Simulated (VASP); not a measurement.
Mg3Sb: equation of state with PBE

Mg3Sb:

```
CELL_PARAMETERS angstrom
0.00000 3.65082 3.65082
3.65082 0.00000 3.65082
3.65082 3.65082 0.00000
ATOMIC_POSITIONS crystal
Sb 0.50000 0.50000 0.50000
Mg 0.75000 0.75000 0.75000
Mg 0.25000 0.25000 0.25000
Mg 0.00000 0.00000 0.00000
```

The cell comes from a database or a generator and needn't be the stable form of this composition.

* Program: VASP 6.6.1
* Task: equation of state
* Functional: PBE
* Potentials or basis: VASP PAW PBE potentials, release 64 (Sb, Mg)
* Cutoff: 520 eV
* k mesh: 6 × 6 × 6
* Occupations: fermi-dirac, width 0.05 eV
* Spin: no spin polarisation

The equilibrium volume is 24.18 Å³/atom, the bulk modulus is 38 GPa and the pressure derivative of the bulk modulus is 3.4.

Energy against volume, from the lowest point:
```tsv
volume (Å³/atom)	energy (meV/atom)
22.870	8.90
23.357	3.34
23.843	0.45
24.330	0.00
24.816	1.78
25.303	5.61
25.790	11.31
```

All runs of the series together: 110 s on 1 thread of Intel(R) Xeon(R) 6975P-C (Granite Rapids) (shared host).

The run has no spin-orbit coupling, so splittings on Sb are missing.
